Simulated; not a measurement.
# K2BrCl: what symmetry allows forces and stress to be

```yaml
crystal:
  lattice:
    - [2.23288, 1.28915, 7.19809]
    - [-2.23288, 1.28915, 7.19809]
    - [0.00000, -2.57830, 7.19809]
  atoms:
    - { symbol: K, position: [0.74240, 0.74240, 0.74240] }
    - { symbol: K, position: [0.25760, 0.25760, 0.25760] }
    - { symbol: Br, position: [0.50000, 0.50000, 0.50000] }
    - { symbol: Cl, position: [0.00000, 0.00000, 0.00000] }
```

These are results of an electronic-structure code, DFT PBE, scalar-relativistic, plane waves, PAW, not measurements.

Settings: cutoff 420 eV, Γ-centred mesh 6×6×6 on the computed 4-atom cell, Gaussian smearing of 0.02 eV; no spin polarisation.

This distorted cell has space group R-3m, with 12 operations.

Q: Without a calculation: in which directions can each atom feel a force?

A: A force must be left unchanged by every operation that keeps its atom in place, so it lies in the space that those operations leave fixed. Atoms that the group maps onto each other feel forces of one size.
```
atom site symmetry operations at the site equivalent to atom allowed force (Cartesian)
  K1             3m                       6                   1   along (0.00, 0.00, 1.00)
  K2             3m                       6                   1   along (0.00, 0.00, 1.00)
 Br3            -3m                      12                   3                       none
 Cl4            -3m                      12                   4                       none
```

That leaves 1 independent force component of 12. A relaxation in this cell that keeps the symmetry moves the atoms in these directions alone.

Q: And the stress tensor?

A: It must be invariant under the point group, which leaves 2 independent components: yz, xz, xy vanish; xx = yy.

Q: Do the computed values obey this?

A: Yes. Forces (eV/Å):
```
K1   0.000  0.000  0.267
K2   0.000  0.000 -0.267
Br3  0.000  0.000  0.000
Cl4  0.000  0.000  0.000
```

Stress (GPa, compression positive, xx yy zz yz xz xy): 2.35 2.35 2.33 0.00 0.00 0.00. The program imposes the same operations on density, forces and stress, so this confirms the analysis and is no independent test of the calculation.

Run time: the PBE single point behind this (4 atoms in its input) took 8.6 s of wall time on one thread (processor not recorded). Command: `dft run input.yaml --threads 1 --pin off --max-ram 1331MiB --backend cpu --events-out ev --progress --plain --runs-dir out`. The program was a development build.
